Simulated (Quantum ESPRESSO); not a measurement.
# ZrO2 (P4_2/nmc) in Quantum ESPRESSO: further runs

One crystal, ZrO2, is run at these levels: PBE; tasks: single point, equation of state.

All numbers are computed with Quantum ESPRESSO 7.5; they aren't measurements. Logs are shortened: lines on timing, memory, paths and dates and some standing lists are left out, and cuts for length are marked.

## Step 1: The structure

The structure is tetragonal, space group P4_2/nmc (No. 137). Conventional cell: a = 3.596 Å, b = 3.596 Å, c = 5.177 Å, α = 90.00°, β = 90.00°, γ = 90.00°. Zr (site symmetry -4m2) is surrounded by 8 O at 2.08 to 2.37 Å. O (site symmetry 2mm) is surrounded by 4 Zr at 2.08 to 2.37 Å.

## Step 2: Single point, PBE, 10.49 Å³/atom

Input file pw.in:

```
&CONTROL
  calculation = 'scf'
  prefix = 'pwscf'
  outdir = './tmp'
  pseudo_dir = './pseudo'
  tprnfor = .true.
  tstress = .true.
  disk_io = 'nowf'
/
&SYSTEM
  ibrav = 0
  nat = 6
  ntyp = 2
  ecutwfc = 55
  ecutrho = 440
  nbnd = 33
  occupations = 'smearing'
  smearing = 'fd'
  degauss = 0.00367493
/
&ELECTRONS
  conv_thr = 1.2d-09
  electron_maxstep = 120
  mixing_beta = 0.5
/
ATOMIC_SPECIES
Zr    91.2240 Zr_pbe_v1.uspp.F.UPF
O     15.9990 O.pbe-n-kjpaw_psl.0.1.UPF
CELL_PARAMETERS angstrom
   3.5226896056    0.0000000000    0.0000000000
   0.0000000000    3.5226896056    0.0000000000
   0.0000000000    0.0000000000    5.0713172848
ATOMIC_POSITIONS crystal
Zr     0.5000000000    0.5000000000    0.5000000000
Zr     0.0000000000    0.0000000000    0.0000000000
O      0.5000000000    0.0000000000    0.7970000000
O      0.5000000000    0.0000000000    0.2970000000
O      0.0000000000    0.5000000000    0.7030000000
O      0.0000000000    0.5000000000    0.2030000000
K_POINTS automatic
7 7 5 0 0 0
```

Potentials or basis: SSSP 1.3 efficiency PBE.

Run with:

```bash
> OMP_NUM_THREADS=1 mpirun -n 2 pw.x -nk 2 -in pw.in > pw.out
```

pw.out:

```text
This program is part of the open-source Quantum ESPRESSO suite
     for quantum simulation of materials; please cite
         "P. Giannozzi et al., J. Phys.:Condens. Matter 21 395502 (2009);
         "P. Giannozzi et al., J. Phys.:Condens. Matter 29 465901 (2017);
         "P. Giannozzi et al., J. Chem. Phys. 152 154105 (2020);
     in publications or presentations arising from this work. More details at

     file O.pbe-n-kjpaw_psl.0.1.UPF: wavefunction(s)  2P renormalized
     Message from routine setup:
     using ibrav=0 with symmetry is DISCOURAGED, use correct ibrav instead

     K-points division:     npool     =       2
     Subspace diagonalization in iterative solution of the eigenvalue problem:
     a serial algorithm will be used

     G-vector sticks info
     --------------------
     sticks:   dense  smooth     PW     G-vecs:    dense   smooth      PW
     Sum        1565     777    225                66107    23461    3697

     Using Slab Decomposition

     bravais-lattice index     =            0
     lattice parameter (alat)  =       6.6569  a.u.
     unit-cell volume          =     424.6842 (a.u.)^3
     number of atoms/cell      =            6
     number of atomic types    =            2
     number of electrons       =        48.00
     number of Kohn-Sham states=           33
     kinetic-energy cutoff     =      55.0000  Ry
     charge density cutoff     =     440.0000  Ry
     scf convergence threshold =      1.2E-09
     mixing beta               =       0.5000
     number of iterations used =            8  plain     mixing
     Exchange-correlation= SLA  PW   PBX  PBC
                           (   1   4   3   4   0   0   0)

     celldm(1)=   6.656919  celldm(2)=   0.000000  celldm(3)=   0.000000
     celldm(4)=   0.000000  celldm(5)=   0.000000  celldm(6)=   0.000000

     crystal axes: (cart. coord. in units of alat)
               a(1) = (   1.000000   0.000000   0.000000 )
               a(2) = (   0.000000   1.000000   0.000000 )
               a(3) = (   0.000000   0.000000   1.439615 )

     reciprocal axes: (cart. coord. in units 2 pi/alat)
               b(1) = (  1.000000  0.000000  0.000000 )
               b(2) = (  0.000000  1.000000  0.000000 )
               b(3) = (  0.000000  0.000000  0.694630 )

     PseudoPot. # 1 for Zr read from file:
     Zr_pbe_v1.uspp.F.UPF
     Pseudo is Ultrasoft + core correction, Zval = 12.0
     Generated by new atomic code, or converted to UPF format
     Using radial grid of  887 points,  6 beta functions with:
                l(1) =   0
                l(2) =   0
                l(3) =   1
                l(4) =   1
                l(5) =   2
                l(6) =   2
     Q(r) pseudized with  6 coefficients,  rinner =    1.200   1.200   1.200
                                                       1.200   1.200

     PseudoPot. # 2 for O  read from file:
     O.pbe-n-kjpaw_psl.0.1.UPF
     Pseudo is Projector augmented-wave + core cor, Zval =  6.0
     Generated using "atomic" code by A. Dal Corso  v.5.0.99 svn rev. 10869
     Shape of augmentation charge: BESSEL
     Using radial grid of 1095 points,  4 beta functions with:
                l(1) =   0
                l(2) =   0
                l(3) =   1
                l(4) =   1
     Q(r) pseudized with 0 coefficients

     atomic species   valence    mass     pseudopotential
     Zr               12.00    91.22400     Zr( 1.00)
     O                 6.00    15.99900     O ( 1.00)

     16 Sym. Ops., with inversion, found ( 8 have fractional translation)

   Cartesian axes

     site n.     atom                  positions (alat units)
         1        Zr     tau(   1) = (   0.5000000   0.5000000   0.7198076  )
         2        Zr     tau(   2) = (   0.0000000   0.0000000   0.0000000  )
         3        O      tau(   3) = (   0.5000000   0.0000000   1.1473733  )
         4        O      tau(   4) = (   0.5000000   0.0000000   0.4275657  )
         5        O      tau(   5) = (   0.0000000   0.5000000   1.0120494  )
         6        O      tau(   6) = (   0.0000000   0.5000000   0.2922419  )

     number of k points=    30  Fermi-Dirac smearing, width (Ry)=  0.0037
                       cart. coord. in units 2pi/alat
        k(    1) = (   0.0000000   0.0000000   0.0000000), wk =   0.0081633
        k(    2) = (   0.0000000   0.0000000   0.1389260), wk =   0.0163265
        k(    3) = (   0.0000000   0.0000000   0.2778520), wk =   0.0163265
        k(    4) = (   0.0000000   0.1428571   0.0000000), wk =   0.0326531
        k(    5) = (   0.0000000   0.1428571   0.1389260), wk =   0.0653061
        k(    6) = (   0.0000000   0.1428571   0.2778520), wk =   0.0653061
[... 22 lines left out ...]
        k(   29) = (   0.4285714   0.4285714   0.1389260), wk =   0.0653061
        k(   30) = (   0.4285714   0.4285714   0.2778520), wk =   0.0653061

     Dense  grid:    66107 G-vectors     FFT dimensions: (  48,  48,  64)

     Smooth grid:    23461 G-vectors     FFT dimensions: (  32,  32,  48)

     Check: negative core charge=   -0.000001

     Initial potential from superposition of free atoms

     starting charge      47.9957, renormalised to      48.0000

     negative rho (up, down):  1.221E-01 0.000E+00
     Starting wfcs are   42 randomized atomic wfcs
     Checking if some PAW data can be deallocated...

     Self-consistent Calculation

     iteration #  1     ecut=    55.00 Ry     beta= 0.50
     Davidson diagonalization with overlap
     ethr =  1.00E-02,  avg # of iterations =  2.0

     negative rho (up, down):  1.257E-01 0.000E+00

     total energy              =    -365.07577684 Ry
     estimated scf accuracy    <       2.12935081 Ry

     iteration #  2     ecut=    55.00 Ry     beta= 0.50
     Davidson diagonalization with overlap
     ethr =  4.44E-03,  avg # of iterations =  3.1
[... 69 lines left out ...]
     iteration # 10     ecut=    55.00 Ry     beta= 0.50
     Davidson diagonalization with overlap
     ethr =  5.71E-12,  avg # of iterations =  2.4

     negative rho (up, down):  1.308E-01 0.000E+00

     End of self-consistent calculation

          k = 0.0000 0.0000 0.0000 (  2911 PWs)   bands (ev):

   -34.6933 -34.6158 -13.4912 -12.7814 -12.7814 -12.6036 -12.5789 -12.5789
    -5.4294  -4.1321  -3.1600  -3.0005   7.1051   7.4200   7.5789   7.5789
     9.9033   9.9033  11.1231  11.1231  11.8305  12.2770  12.2770  12.3195
    16.6405  17.2306  17.8564  18.0550  19.5988  19.8650  21.0419  21.0419
    22.9127

          k = 0.0000 0.0000 0.1389 (  2923 PWs)   bands (ev):
[... 225 lines left out ...]
   -34.6108 -34.6096 -13.3402 -13.3215 -13.1631 -13.1261 -12.7749 -12.7748
    -3.5805  -3.5468  -3.3344  -3.2772   7.7211   7.7868   8.6100   8.7073
     9.9165  10.1559  10.4331  10.7753  11.2952  11.3241  12.2182  12.2875
    17.8664  17.8937  18.2220  18.2241  19.5076  19.6780  19.7025  19.7792
    21.2788

     the Fermi energy is    14.2556 ev

!    total energy              =    -365.86827602 Ry
     estimated scf accuracy    <          4.4E-11 Ry
     smearing contrib. (-TS)   =       0.00000000 Ry
     internal energy E=F+TS    =    -365.86827602 Ry

     The total energy is F=E-TS. E is the sum of the following terms:
     one-electron contribution =     -41.31416877 Ry
     hartree contribution      =      53.17015873 Ry
     xc contribution           =     -66.05851813 Ry
     ewald contribution        =    -273.62579815 Ry
     one-center paw contrib.   =     -38.03994970 Ry

     convergence has been achieved in  10 iterations

     negative rho (up, down):  1.308E-01 0.000E+00

     Forces acting on atoms (cartesian axes, Ry/au):

     atom    1 type  1   force =     0.00000000    0.00000000    0.00000000
     atom    2 type  1   force =     0.00000000    0.00000000    0.00000000
     atom    3 type  2   force =     0.00000000    0.00000000   -0.00999500
     atom    4 type  2   force =     0.00000000    0.00000000   -0.00999500
     atom    5 type  2   force =     0.00000000    0.00000000    0.00999500
     atom    6 type  2   force =     0.00000000    0.00000000    0.00999500

     Total force =     0.019990     Total SCF correction =     0.000005

     Computing stress (Cartesian axis) and pressure

     negative rho (up, down):  1.308E-01 0.000E+00
          total   stress  (Ry/bohr**3)                   (kbar)     P=      222.98
   0.00153115   0.00000000   0.00000000          225.24        0.00        0.00
   0.00000000   0.00153115   0.00000000            0.00      225.24        0.00
   0.00000000   0.00000000   0.00148503            0.00        0.00      218.46

=------------------------------------------------------------------------------=
   JOB DONE.
=------------------------------------------------------------------------------=
```

It took 29 s on 2 MPI ranks of Arm Neoverse V1, shared host; peak memory 0.42 GiB.

What came out:

```
Free energy            : -4977.8915 eV
Pressure               : 22.3 GPa
Largest force          : 0.257 eV/Å
Band gap on the k mesh : 4.19 eV, indirect (least direct gap 4.32 eV)
```

Caveat: an odd mesh through Γ misses points on the zone boundary, where band edges often lie.

## Step 3: Single point, PBE, 10.71 Å³/atom

pw.in: that of step 2 with these lines changed.

```diff
@@ -29,5 +29,5 @@
 CELL_PARAMETERS angstrom
-   3.5226896056    0.0000000000    0.0000000000
-   0.0000000000    3.5226896056    0.0000000000
-   0.0000000000    0.0000000000    5.0713172848
+   3.5474980962    0.0000000000    0.0000000000
+   0.0000000000    3.5474980962    0.0000000000
+   0.0000000000    0.0000000000    5.1070319635
 ATOMIC_POSITIONS crystal
```

Potentials or basis: SSSP 1.3 efficiency PBE.

Run with:

```bash
> OMP_NUM_THREADS=1 mpirun -n 2 pw.x -nk 2 -in pw.in > pw.out
```

Wall time 30 s (2 MPI ranks of Arm Neoverse V1, shared host); peak memory 0.42 GiB.

It converged, with:

* Free energy: -4978.0525 eV
* Pressure: 15.8 GPa
* Largest force: 0.147 eV/Å
* Band gap on the k mesh: 4.13 eV, indirect (least direct gap 4.26 eV)

Caveat: an odd mesh through Γ misses points on the zone boundary, where band edges often lie.

## Step 4: Single point, PBE, 10.93 Å³/atom

pw.in: that of step 3 with these lines changed.

```diff
@@ -29,5 +29,5 @@
 CELL_PARAMETERS angstrom
-   3.5474980962    0.0000000000    0.0000000000
-   0.0000000000    3.5474980962    0.0000000000
-   0.0000000000    0.0000000000    5.1070319635
+   3.5719643735    0.0000000000    0.0000000000
+   0.0000000000    3.5719643735    0.0000000000
+   0.0000000000    0.0000000000    5.1422539866
 ATOMIC_POSITIONS crystal
```

Run with:

```bash
> OMP_NUM_THREADS=1 mpirun -n 2 pw.x -nk 2 -in pw.in > pw.out
```

Run time: 28 s. Hardware: 2 MPI ranks of Arm Neoverse V1, shared host; peak memory 0.44 GiB.

It converged, with:

```yaml
Free_energy: -4978.1620 eV
Pressure: 10.0 GPa
Largest_force: 0.044 eV/Å
Band_gap_on_the_k_mesh: 4.07 eV, indirect (least direct gap 4.19 eV)
```

Caveat: an odd mesh through Γ misses points on the zone boundary, where band edges often lie.

## Step 5: Single point, PBE, 11.16 Å³/atom

pw.in: that of step 4 with these lines changed.

```diff
@@ -29,5 +29,5 @@
 CELL_PARAMETERS angstrom
-   3.5719643735    0.0000000000    0.0000000000
-   0.0000000000    3.5719643735    0.0000000000
-   0.0000000000    0.0000000000    5.1422539866
+   3.5961000000    0.0000000000    0.0000000000
+   0.0000000000    3.5961000000    0.0000000000
+   0.0000000000    0.0000000000    5.1770000000
 ATOMIC_POSITIONS crystal
```

Run with:

```bash
> OMP_NUM_THREADS=1 mpirun -n 2 pw.x -nk 2 -in pw.in > pw.out
```

Wall time 39 s (2 MPI ranks of Arm Neoverse V1, shared host); peak memory 0.44 GiB.

Results (log left out):

```
Free energy            : -4978.2252 eV
Pressure               : 4.7 GPa
Largest force          : 0.052 eV/Å
Band gap on the k mesh : 4.02 eV, indirect (least direct gap 4.13 eV)
```

Caveat: an odd mesh through Γ misses points on the zone boundary, where band edges often lie.

## Step 6: Single point, PBE, 11.38 Å³/atom

pw.in: that of step 5 with these lines changed.

```diff
@@ -29,5 +29,5 @@
 CELL_PARAMETERS angstrom
-   3.5961000000    0.0000000000    0.0000000000
-   0.0000000000    3.5961000000    0.0000000000
-   0.0000000000    0.0000000000    5.1770000000
+   3.6199159258    0.0000000000    0.0000000000
+   0.0000000000    3.6199159258    0.0000000000
+   0.0000000000    0.0000000000    5.2112857674
 ATOMIC_POSITIONS crystal
```

Potentials or basis: SSSP 1.3 efficiency PBE.

Run with:

```bash
> OMP_NUM_THREADS=1 mpirun -n 2 pw.x -nk 2 -in pw.in > pw.out
```

Wall time 38 s (2 MPI ranks of Arm Neoverse V1, shared host); peak memory 0.44 GiB.

The run converged. Its results:

| Property | Result |
| --- | --- |
| Free energy | -4978.2465 eV |
| Pressure | 0.0 GPa |
| Largest force | 0.141 eV/Å |
| Band gap on the k mesh | 3.96 eV, indirect (least direct gap 4.05 eV) |

Caveat: an odd mesh through Γ misses points on the zone boundary, where band edges often lie.

## Step 7: Single point, PBE, 11.60 Å³/atom

pw.in: that of step 6 with these lines changed.

```diff
@@ -29,5 +29,5 @@
 CELL_PARAMETERS angstrom
-   3.6199159258    0.0000000000    0.0000000000
-   0.0000000000    3.6199159258    0.0000000000
-   0.0000000000    0.0000000000    5.2112857674
+   3.6434225321    0.0000000000    0.0000000000
+   0.0000000000    3.6434225321    0.0000000000
+   0.0000000000    0.0000000000    5.2451262336
 ATOMIC_POSITIONS crystal
```

Run with:

```bash
> OMP_NUM_THREADS=1 mpirun -n 2 pw.x -nk 2 -in pw.in > pw.out
```

Run time: 38 s. Hardware: 2 MPI ranks of Arm Neoverse V1, shared host; peak memory 0.46 GiB.

The run converged. Its results:

```yaml
Free_energy: -4978.2300 eV
Pressure: -4.3 GPa
Largest_force: 0.224 eV/Å
Band_gap_on_the_k_mesh: 3.90 eV, indirect (least direct gap 3.98 eV)
```

Caveat: an odd mesh through Γ misses points on the zone boundary, where band edges often lie.

## Step 8: Single point, PBE, 11.83 Å³/atom

pw.in: that of step 7 with these lines changed.

```diff
@@ -29,5 +29,5 @@
 CELL_PARAMETERS angstrom
-   3.6434225321    0.0000000000    0.0000000000
-   0.0000000000    3.6434225321    0.0000000000
-   0.0000000000    0.0000000000    5.2451262336
+   3.6666296707    0.0000000000    0.0000000000
+   0.0000000000    3.6666296707    0.0000000000
+   0.0000000000    0.0000000000    5.2785355817
 ATOMIC_POSITIONS crystal
```

Run with:

```bash
> OMP_NUM_THREADS=1 mpirun -n 2 pw.x -nk 2 -in pw.in > pw.out
```

Wall time 38 s (2 MPI ranks of Arm Neoverse V1, shared host); peak memory 0.46 GiB.

Results (log left out):

```
Free energy            : -4978.1794 eV
Pressure               : -8.2 GPa
Largest force          : 0.301 eV/Å
Band gap on the k mesh : 3.84 eV, indirect (least direct gap 3.91 eV)
```

Caveat: an odd mesh through Γ misses points on the zone boundary, where band edges often lie.

## Step 9: Equation of state, PBE

Potentials or basis: SSSP 1.3 efficiency PBE.

This step only gathers the single runs of the series.

What came out:

```yaml
Equilibrium_volume: 11.39 Å³/atom
Bulk_modulus_at_fixed_shape_and_positions: 230 GPa
Pressure_derivative_of_the_bulk_modulus: 4.2
```

Energy against volume, from the lowest point:
| volume (Å³/atom) | energy (meV/atom) |
| --- | --- |
| 10.489 | 59.17 |
| 10.712 | 32.35 |
| 10.935 | 14.09 |
| 11.158 | 3.55 |
| 11.381 | 0.00 |
| 11.604 | 2.75 |
| 11.828 | 11.19 |

Caveat: the cell was scaled at fixed shape and fractional positions, which overstates the stiffness of a crystal with free parameters, most of all of layers and chains.
